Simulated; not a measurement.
Write a Python script for the DFT code, driven from Python that makes a projected density of states of Rb₃Sb, space group Fm-3m. Level of theory: LDA, PAW, the default cutoff (420 eV here), 4×4×4 k-points, fixed occupations.

The script reads `rb3sb.cif`:
```cif
data_Rb3Sb
_cell_length_a 6.267209
_cell_length_b 6.267209
_cell_length_c 6.267209
_cell_angle_alpha 60.00000
_cell_angle_beta 60.00000
_cell_angle_gamma 60.00000
_symmetry_space_group_name_H-M 'P 1'
_symmetry_Int_Tables_number 1
loop_
_symmetry_equiv_pos_as_xyz
'x, y, z'
loop_
_atom_site_label
_atom_site_type_symbol
_atom_site_fract_x
_atom_site_fract_y
_atom_site_fract_z
Rb1 Rb    0.000000    0.000000    0.000000
Rb2 Rb    0.750000    0.750000    0.750000
Rb3 Rb    0.250000    0.250000    0.250000
Sb4 Sb    0.500000    0.500000    0.500000
```

`rb3sb.py`
```python
# -*- coding: utf-8 -*-
from collections import Counter
import json
import warnings

import dft as az
from ase.io import read
import numpy as np

warnings.simplefilter("ignore", az.DeckWarning)

atoms = read("rb3sb.cif")
cell = az.Crystal.from_ase(atoms)

setup = (
    cell.calculation()
    .functional(az.Functional.LDA)
    .kpoints(4)
    .occupations("Fixed")
    .scf(extra_bands=14)
    .density_of_states(projected=True, method="smearing", broadening_width=0.15, energy_step=0.1)
)
done = setup.run(events_out="events.ndjson")
report = done.report
with open("events.ndjson") as stream:
    kinds = Counter(json.loads(line)["event"] for line in stream)
print("events:", {kind: kinds[kind] for kind in ("scf_iter", "scf_done", "notice", "finished")})

dos = done.density_of_states()
energy = np.asarray(dos.energies_ev) - dos.fermi_ev
curves = {}
for site in done.projected_density_of_states().sites:
    for shell in site.shells:
        weight = sum(np.sum(curve.g_bin_mean_per_ev, axis=0) for curve in shell.curves)
        name = f"{site.species} {shell.label}"
        curves[name] = curves.get(name, 0) + weight

print("E-EF   " + " ".join(f"{name:>8s}" for name in curves))
for e in np.arange(-8, 6 + 0.1, 0.5):
    print(f"{e:5.1f}  " + " ".join(f"{np.interp(e, energy, g):8.3f}" for g in curves.values()))
```

Running `python rb3sb.py` prints:
```text
events: {'scf_iter': 6, 'scf_done': 1, 'notice': 2, 'finished': 1}
E-EF      Rb 4S    Rb 5S    Rb 4P    Sb 5S    Sb 5P    Sb 4D
 -8.0     0.000    0.000    0.000    0.000    0.000    0.000
 -7.5     0.001    0.021    0.002    0.102    0.000    0.000
 -7.0     0.003    0.221    0.060    2.816    0.002    0.000
 -6.5     0.000    0.000    0.000    0.000    0.000    0.000
 -6.0     0.000    0.000    0.000    0.000    0.000    0.000
 -5.5     0.000    0.000    0.000    0.000    0.000    0.000
 -5.0     0.000    0.000    0.000    0.000    0.000    0.000
 -4.5     0.000    0.000    0.000    0.000    0.000    0.000
 -4.0     0.000    0.000    0.000    0.000    0.000    0.000
 -3.5     0.000    0.000    0.000    0.000    0.000    0.000
 -3.0     0.000    0.000    0.000    0.000    0.000    0.000
 -2.5     0.000    0.000    0.000    0.000    0.000    0.000
 -2.0     0.000    0.000    0.000    0.000    0.000    0.000
 -1.5     0.000    0.001    0.000    0.000    0.001    0.000
 -1.0     0.097    2.044    0.095    0.116    2.970    0.000
 -0.5     0.003    0.582    0.057    0.002    2.085    0.000
  0.0     0.000    0.031    0.053    0.002    3.892    0.000
  0.5     0.001    0.010    0.000    0.004    0.000    0.000
  1.0     0.000    0.003    0.000    0.000    0.000    0.000
  1.5     0.013    0.889    0.019    0.065    0.208    0.000
  2.0     0.027    1.498    0.030    0.029    0.304    0.000
  2.5     0.020    0.937    0.012    0.031    0.167    0.000
  3.0     0.036    1.082    0.013    0.023    0.253    0.000
  3.5     0.001    0.096    0.006    0.010    0.039    0.000
  4.0     0.029    0.684    0.011    0.007    0.235    0.000
  4.5     0.003    0.180    0.004    0.000    0.150    0.000
  5.0     0.000    0.052    0.002    0.000    0.139    0.000
  5.5     0.001    0.082    0.002    0.008    0.065    0.000
  6.0     0.000    0.012    0.000    0.000    0.010    0.000
```

What to keep in mind:
- With fixed filling the reported Fermi level is the top filled level among the k-points of the SCF.
- The empty d shell of the heavier alkali and alkaline-earth atoms, which makes much of a conduction band, may have no channel.
- The crystal has a gap of about 0.27 eV on the mesh; any density of states at or just above the Fermi level is the tail of the broadening.
- The structure comes from a database of computed cells and needn't be a stable or known phase.
- Curves are summed over the cell's atoms. Only shells that the potentials hold have channels, so projections don't add up to the total, least of all where a shell is missing (p of most metals); heights and places of peaks move with the mesh.
- The computed bands are complete only to about 7.2 eV above the Fermi level; beyond that the density of states is undercounted.
- Wall time of the script: 3.7 s on 1 thread of Arm Neoverse V1, on a shared host, peak memory 0.48 GiB.
